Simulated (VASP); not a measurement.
TiSi:

```xyz
2
Lattice="1.8162 -2.1176 0.0000 1.8162 2.1176 0.0000 0.0000 0.0000 3.8039" Properties=species:S:1:pos:R:3 pbc="T T T"
Ti    1.8162    0.0000    0.0000
Si    0.0000    0.0000    1.9020
```

The cell comes from a database or a generator and needn't be the stable form of this composition.

* Program: VASP 6.6.1
* Task: single point
* Functional: PBE
* Potentials or basis: VASP PAW PBE potentials, release 64 (Ti_sv, Si)
* Cutoff: 900 eV
* k mesh: 20 × 20 × 15
* Occupations: fermi-dirac, width 0.1 eV
* Spin: no spin polarisation

On this cell: pressure 0.1 GPa; largest force under 0.003 eV/Å; band gap on the k mesh none (metal or under the smearing width).

The same run follows on a disturbed copy (grid = ENCUT=900 k=20x20x15 ISMEAR=-1 SIGMA=0.1 PREC=Accurate EDIFF=1e-08 LREAL=False ADDGRID=False LASPH=True; atoms moved at random, drawn with an rms of 0.1 Å):

```
Ti Si
1.0
     1.81618   -2.11762    0.00000
     1.81618    2.11762    0.00000
     0.00000    0.00000    3.80393
Ti Si
1 1
Direct
  0.48349 0.49844 0.01399
  0.99808 0.01311 0.50081
```

Question: What does the disturbed cell give?

Answer: The energy (extrapolated to zero smearing) moves by +9.4 meV/atom; pressure 0.4 GPa; largest force 0.526 eV/Å; band gap on the k mesh none (metal or under the smearing width).

Forces on the atoms (eV/Å):
```
Ti   0.329  0.000 -0.411
Si  -0.329  0.000  0.411
```

Stress tensor (GPa, compression positive):
```
 0.65  0.00 -0.42
 0.00 -0.22  0.00
-0.42  0.00  0.79
```

Cost: of two timed runs behind this (PBE single point; inputs of 2 atoms), the shorter took 4.3 min of wall time and the longer 15 min, on one MPI rank of Intel Xeon 6975P-C (Granite Rapids). Launch command: `mpirun -np 1 vasp_std > vasp.out`. The hosts were shared, so the times are rough.
